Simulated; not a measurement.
**What moves the field gradients of K2CaC2O6?**

Cell of run 1: a computed structure from the Materials Project (it need not be an observed phase), atoms as given.

Space group R-3m:H (No. 166); a = 5.3911, c = 17.9067 Å, γ = 120.00°.

```
site  Wyckoff  site symmetry       x       y       z
   K       6c             3m  0.0000  0.0000  0.7908
  Ca       3a            -3m  0.0000  0.0000  0.0000
   C       6c             3m  0.0000  0.0000  0.4126
   O      18h             .m  0.1384  0.8616  0.5870
```

One atom of each set is listed; the run and its k-mesh use a cell of 11 atoms with edges of 6.73, 6.73, 6.73 Å.

Relaxed positions (PBE, cell held):

K (0.0000, 0.0000, 0.7899)
Ca (0.0000, 0.0000, 0.0000)
C (0.0000, 0.0000, 0.4123)
O (0.1387, 0.8613, 0.5871)

All runs are DFT with the program (plane waves and PAW, scalar-relativistic unless spin–orbit coupling is named, Γ-centred meshes, Fermi–Dirac smearing where given) in this cell.

Run 1: PBE, atoms as given; 420 eV, 5×5×5 k-points, smearing 0.02 eV.
Run 2: PBE, atoms relaxed; 420 eV, 5×5×5 k-points, smearing 0.02 eV.
Run 3: r2SCAN, at the relaxed atoms; 500 eV, 5×5×5 k-points, smearing 0.02 eV.

| run | K V_zz (η) | C V_zz (η) | O V_zz (η) |
| --- | --- | --- | --- |
| 1 | 2.21 (0.00) | 2.59 (0.00) | 11.99 (0.98) |
| 2 | ? | ? | ? |
| 3 | 2.43 (0.00) | 3.08 (0.00) | 12.48 (0.97) |

V_zz in 10²¹ V/m²; 3 of the 4 sets of like atoms are followed.

(1) Estimate the row of run 2.

Answers

(1) K: 2.31 (0.00); C: 2.58 (0.00); O: 12.04 (0.98). It lies nearest to run 1, from whose tensors on these sites it differs by 0.11 at most (largest principal value of the difference, on K). Taken one at a time, the functional (r2SCAN with its higher cutoff) moves the tensors on these sites by up to 0.50 (largest principal value of the change, on C), the positions of the atoms (as given or relaxed) by 0.11 (K).

In run 3 the atoms aren't at the calculated equilibrium (largest force 0.46 eV/Å).

Time and hardware: 3 timed runs behind this (inputs of 11 atoms) needed 12 to 32 s of wall time each, on one thread of Arm Neoverse V1. Launch command: `dft run input.yaml --threads 1 --pin off --max-ram 2560MiB --backend cpu --events-out ev --progress --plain --runs-dir out`. The hosts were shared, and the program was a development build.
